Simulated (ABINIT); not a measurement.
Write the native input for ABINIT 10.8.3 (patched build) that does the following.

- Task: equation of state
- Functional: r2SCAN
- Potentials or basis: JTH PAW PBE v2.0
- Cutoff: 653 eV
- k mesh: 8 × 8 × 8
- Occupations: fermi-dirac, width 0.05 eV
- Spin: no spin polarisation
- Fine-grid cutoff: 1251.72 eV

The system is TiAu.

```
Au Ti
1.0
     3.25400    0.00000    0.00000
     0.00000    3.25400    0.00000
     0.00000    0.00000    3.25400
Au Ti
1 1
Direct
  0.00000 0.00000 0.00000
  0.50000 0.50000 0.50000
```

Measurements of this composition are mostly on another form, of space group No. 51.

One way to write it, as run:

run.abi

```
# Datasets: one volume each
ndtset 7
getwfk -1
scalecart1 3*0.9795861087
scalecart2 3*0.9864848297
scalecart3 3*0.9932883884
scalecart4 3*1.0000000000
scalecart5 3*1.0066227096
scalecart6 3*1.0131594038
scalecart7 3*1.0196128224

# Pseudopotentials
pp_dirpath "./"
pseudos "Au.GGA_PBE-JTH.xml, Ti.GGA_PBE-JTH.xml"

# Structure
acell 3*1.0
rprim
     6.1491688095     0.0000000000     0.0000000000
     0.0000000000     6.1491688095     0.0000000000
     0.0000000000     0.0000000000     6.1491688095
ntypat 2
znucl 79 22
natom 2
typat 1 2
xred
     0.0000000000     0.0000000000     0.0000000000
     0.5000000000     0.5000000000     0.5000000000

# Plane-wave basis
ecut 24.0
pawecutdg 46.0

# k points
kptopt 1
ngkpt 8 8 8
nshiftk 1
shiftk 0.0 0.0 0.0

# Exchange and correlation
ixc -497498
usekden 1
pawxcdev 0

# Bands and occupations
nband 16
occopt 3
tsmear 0.05 eV

# SCF cycle
nstep 100
tolvrs 1.0e-7

# Output
iomode 3
prtwf 1
prtden 0
prteig 0
prtebands 0
enunit 2
```

Potentials or basis: JTH PAW PBE v2.0.

Launch:

```bash
$ abinit run.abi > log 2>&1
```

It gave:

```
Equilibrium volume : 17.16 Å³/atom (rough: see the caveat)
Bulk modulus       : 151 GPa (rough)
```

Caveat: pressures at fixed basis lie under the slope of the energies; the fit is doubtful: noisy points or a state that changes with volume; the PAW data sets were made with another functional, which shifts forces and pressure a little.

It took 15 min on 1 thread of Arm Neoverse V2 (shared host), peak memory 0.17 GiB.
